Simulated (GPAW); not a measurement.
Crystal: Zn.

```
Zn
1.0
    -1.59358    1.77662    1.74602
     1.50392   -1.50664    1.38638
     1.54411    1.45717   -1.47605
Zn
1
Cartesian
  0.0000 0.0000 0.0000
```

The cell isn't the ideal one: cell sheared at random, sigma 0.06, atoms nudged by 0.01 Å.

| Item | Value |
| --- | --- |
| Program | GPAW 26.7.0 |
| Task | relaxation of cell and atoms |
| Functional | LDA |
| Potentials or basis | the program's PAW data sets (release 1.2.1) made for this functional |
| Cutoff | 600 eV |
| Basis | pw |
| k mesh | 9 × 11 × 10 |
| Occupations | fermi-dirac, width 0.05 eV |
| Spin | no spin polarisation |

At the start: pressure -6.8 GPa; volume 15.31 Å³/atom.

Task: How do energy, volume and symmetry change on relaxing?

Result: Over 21 steps the energy falls by 122.0 meV/atom and the volume is 13.81 Å³/atom (-9.8 %); space group Immm (No. 71, to 0.05 Å).

Step by step:
| step | energy change (eV) | largest force (eV/Å) | pressure (GPa) | volume (Å³) |
| --- | --- | --- | --- | --- |
| 1 | 0.0000 | 0.0000 | -6.82 | 15.31 |
| 2 | -0.0189 | 0.0000 | -5.24 | 14.89 |
| 3 | -0.0457 | 0.0000 | 3.42 | 13.40 |
| 4 | -0.0505 | 0.0000 | 0.85 | 13.72 |
| 5 | -0.0542 | 0.0000 | -0.17 | 13.81 |
| 6 | -0.0626 | 0.0000 | -1.10 | 13.83 |
| 7 | -0.0816 | 0.0000 | -0.45 | 13.68 |
| 8 | -0.0505 | 0.0000 | 7.39 | 13.43 |
| 9 | -0.0920 | 0.0000 | -0.29 | 13.72 |
| 10 | -0.1015 | 0.0000 | -0.18 | 13.76 |
| 11 | -0.0390 | 0.0000 | 5.91 | 13.91 |
| 12 | -0.1129 | 0.0000 | -0.33 | 13.85 |
| 13 | -0.1170 | 0.0000 | -0.27 | 13.84 |
| 14 | -0.1211 | 0.0000 | 0.05 | 13.80 |
| 15 | -0.1211 | 0.0000 | 0.04 | 13.80 |
| 16 | -0.1215 | 0.0000 | -0.21 | 13.82 |
| 17 | -0.1216 | 0.0000 | -0.17 | 13.82 |
| 18 | -0.1218 | 0.0000 | -0.18 | 13.83 |
| 19 | -0.1215 | 0.0000 | -0.07 | 13.82 |
| 20 | -0.1220 | 0.0000 | -0.06 | 13.81 |
| 21 | -0.1220 | 0.0000 | -0.01 | 13.81 |

Final structure:
```
Zn
1.0
    -1.25384    1.68499    1.62184
     1.27660   -1.69685    1.63903
     1.23731    1.68331   -1.63906
Zn
1
Direct
  0.00000 0.00000 0.00000
```

Caveat: the real-space grid changes only in steps as the cell moves.

Cost: the LDA cell relaxation behind this took 16 min on one thread of Arm Neoverse V1. The host was shared with other jobs.
